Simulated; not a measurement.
**Calculated ¹⁷O NMR of the central transition for ThSiO4**

Cell: an entry of the Crystallography Open Database (COD), taken as it stands.

```
CELL_PARAMETERS angstrom
-3.56640 3.56640 3.15940
3.56640 -3.56640 3.15940
3.56640 3.56640 -3.15940
ATOMIC_POSITIONS crystal
Th 0.75000 0.25000 0.50000
Th 0.00000 0.00000 0.00000
Si 0.25000 0.75000 0.50000
Si 0.50000 0.50000 0.00000
O 0.15860 0.33540 0.82320
O 0.08540 0.76220 0.67680
O 0.51220 0.33540 0.17680
O 0.08540 0.40860 0.32320
O 0.59140 0.91460 0.67680
O 0.66460 0.84140 0.17680
O 0.23780 0.91460 0.32320
O 0.66460 0.48780 0.82320
```

Atoms are numbered from 1 in the order listed; like atoms form one site, named after its first atom.

The numbers come from a DFT calculation (PBE, plane waves and PAW, scalar-relativistic, 420 eV cutoff, Γ-centred 5×5×5 k-points, Fermi–Dirac smearing 0.02 eV).

¹⁷O has I = 5/2 and Q = -25.58 mb (Pyykkö 2018); at 11.7 T its Larmor frequency is ν₀ = 67.6 MHz. Only the quadrupole interaction is simulated: positions count from each site's isotropic chemical shift, and J coupling is left out, as are shift anisotropy and dipolar coupling, which fast spinning averages.

Simulated pattern of one O site (fast magic-angle spinning, Gaussian broadening 0.04 kHz):

offset (kHz), height and a bar:
```
   -2.122          0 
   -2.055          1 
   -1.989          7 ##
   -1.922          8 ##
   -1.856          8 ##
   -1.789          8 ##
   -1.723          8 ##
   -1.656          8 ###
   -1.590          9 ###
   -1.523          9 ###
   -1.457         10 ###
   -1.390         31 #########
   -1.324         48 ##############
   -1.257         59 ##################
   -1.191         93 ############################
   -1.124         80 ########################
   -1.058         64 ###################
   -0.991         59 ##################
   -0.925         56 #################
   -0.858         55 #################
   -0.792         55 #################
   -0.725         57 #################
   -0.658         60 ##################
   -0.592         64 ###################
   -0.525         74 ######################
   -0.459        100 ##############################
   -0.392         95 #############################
   -0.326         72 ######################
   -0.259         62 ###################
   -0.193         44 #############
   -0.126          2 #
   -0.060          0
```

Question: Which |C_Q| and η does the pattern imply?

Answer: The pattern spans 1.86 kHz before broadening and its centre of gravity is at -0.819 kHz, which fixes P_Q; the places of the horns and steps fix η. That gives P_Q = 3.04 MHz, |C_Q| = 3.01 MHz and η = 0.22. The sign of C_Q can't be read from the pattern.

At O V_zz points along its bond to Si (within 6°).

At this cell the principal stresses reach 5 GPa in size with PBE, which can matter for small gradients. The largest force is 0.4 eV/Å, so the atoms aren't at the calculated equilibrium and relaxing them would move these values.

Cost: a run of the calculation behind this (12 atoms in its input) needed 13 s of wall time on one thread of AMD EPYC 7R43 (Zen 3). Launch command: `dft run input.yaml --threads 1 --pin off --max-ram 3072MiB --backend cpu --events-out ev --progress --plain --runs-dir out`. The host was shared with other jobs. The program was a development build.
